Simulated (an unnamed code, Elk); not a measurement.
# How settings move the results for SrO

```yaml
crystal:
  lattice:
    - [0.00000, 2.56980, 2.56980]
    - [2.56980, 0.00000, 2.56980]
    - [2.56980, 2.56980, 0.00000]
  atoms:
    - { symbol: Sr, position: [0.00000, 0.00000, 0.00000] }
    - { symbol: O, position: [0.50000, 0.50000, 0.50000] }
```

Atom numbers follow the list: Sr1, O2.

The cell is COD entry 1100027, as deposited and not checked against the literature; nothing was relaxed. It is an old determination, and later ones may differ.

Sphere radii of the base run: Sr 2.60, O 1.80 bohr.

All numbers below come from DFT, PBE, all-electron APW+lo, Dirac cores, scalar-relativistic bands in Elk 11.2.3 with local patches.

Settings: a Γ-centred 9×9×9 k mesh, Fermi–Dirac smearing of 0.0136 eV, R·Kmax = 8 on the mean sphere radius, lmax = 10, no spin polarisation; local orbitals for empty d or f shells were added to the species files; the unnamed code's LAPW agrees with Elk's plain run of this crystal within 0.15 eV in the gap (where the two part, Elk's levels and gaps are left out). One setting is then changed at a time.

```csv
relativity and nucleus,free energy less the base's (meV/atom),gap on the mesh (eV),Sr1 1s below the valence-band top (eV),charge in the sphere of Sr1 (e),loops,basis size at Γ
as above (base),0.0,3.387,15922.14,36.090,18,190
speed of light scaled by 2,482995,3.291,15680.30,36.086,19,190
speed of light scaled by 5,?,3.265,?,36.085,20,190
```

Task: Give the missing entry: row "speed of light scaled by 5", column "Sr1 1s below the valence-band top (eV)".

Result: 15615.08.

Task: Give the missing entry: row "speed of light scaled by 5", column "free energy less the base's (meV/atom)".

Result: 613401.

Wall times with 2 atoms in the input: unnamed code, 9.4 s, on one thread of Arm Neoverse N1 or Arm Neoverse V1 (where recorded). The times give a sense of scale. Some hosts were shared, so the times are rough. The unnamed code was a development build.
